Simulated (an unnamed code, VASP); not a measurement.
Two plane-wave programs on HfH3

The input INCAR:

```
SYSTEM = HfH3
PREC = Accurate
ENCUT = 520
EDIFF = 1E-7
ISMEAR = 0
SIGMA = 0.1
LREAL = .FALSE.
LASPH = .TRUE.
NELM = 80
ALGO = Normal
ISIF = 2
LWAVE = .FALSE.
LCHARG = .FALSE.
GGA = PS
NBANDS = 14
```

Contents of KPOINTS:

```
regular mesh
0
G
  8 8 8
  0 0 0
```

File POSCAR:

```
HfH3
1.0
   -1.5173718024      1.5127131873      3.0645248884
    1.5000962181     -1.5230054969      3.0610113946
    1.5468286046      1.5524622992     -3.0697032564
Hf H
1 3
Direct
   -0.0024305493     -0.0042840789     -0.0091115044
    0.7327366297      0.2575173375      0.4856980368
    0.2215217176      0.7214417898      0.4819484928
    0.5036319239      0.5125146431     -0.0209624567
```

Input for the unnamed code:

```yaml
crystal:
  lattice:
    - [-1.5173718024, 1.5127131873, 3.0645248884]
    - [1.5000962181, -1.5230054969, 3.0610113946]
    - [1.5468286046, 1.5524622992, -3.0697032564]
  atoms:
    - { symbol: Hf, position: [-0.0024305493, -0.0042840789, -0.0091115044] }
    - { symbol: H, position: [0.7327366297, 0.2575173375, 0.4856980368] }
    - { symbol: H, position: [0.2215217176, 0.7214417898, 0.4819484928] }
    - { symbol: H, position: [0.5036319239, 0.5125146431, -0.0209624567] }
basis:
  ecutwfc: 420
kpoints:
  mp_grid: { grid: [8, 8, 8] }
hamiltonian:
  xc: pbesol
scf:
  occupations: { method: gaussian, width: 0.1 }
output:
  forces: true
  stress: true
  eigenvalues: true
```

Change from the starting cell: kmesh displaced: [8, 8, 8] Gamma-centred.

Alike in both runs: task single point; functional PBEsol; k mesh 8 × 8 × 8; occupations gaussian, width 0.1 eV; no spin polarisation.

|  | VASP | unnamed code |
| --- | --- | --- |
| version | VASP 6.6.1 | unnamed code |
| potentials or method | VASP PAW PBE potentials, release 64 (Hf_pv, H) | scalar-relativistic, plane waves, PAW |
| plane-wave cutoff (eV) | 520 | 420 |
| valence electrons in the cell | 13 | 29 |

```tsv
	VASP	unnamed code	unnamed code less VASP
gap on the k mesh at the Fermi level (eV)	none	none	-
pressure (GPa)	-5.3	-4.4	+0.95
largest component of the traceless stress (GPa)	3.55	3.59	+0.046
rms of the force components (eV/Å)	0.210	0.209	-0.0010
```

Atom by atom the forces differ by 0.002 eV/Å (rms over components). A gap of «none» marks a metal or a gap that the smearing closes. The two sets of potentials don't hold the same shells in valence.

Caveats: the PAW data sets were made with another functional, which shifts forces and pressure a little (VASP). The runs have no spin-orbit coupling, so splittings on Hf are missing.
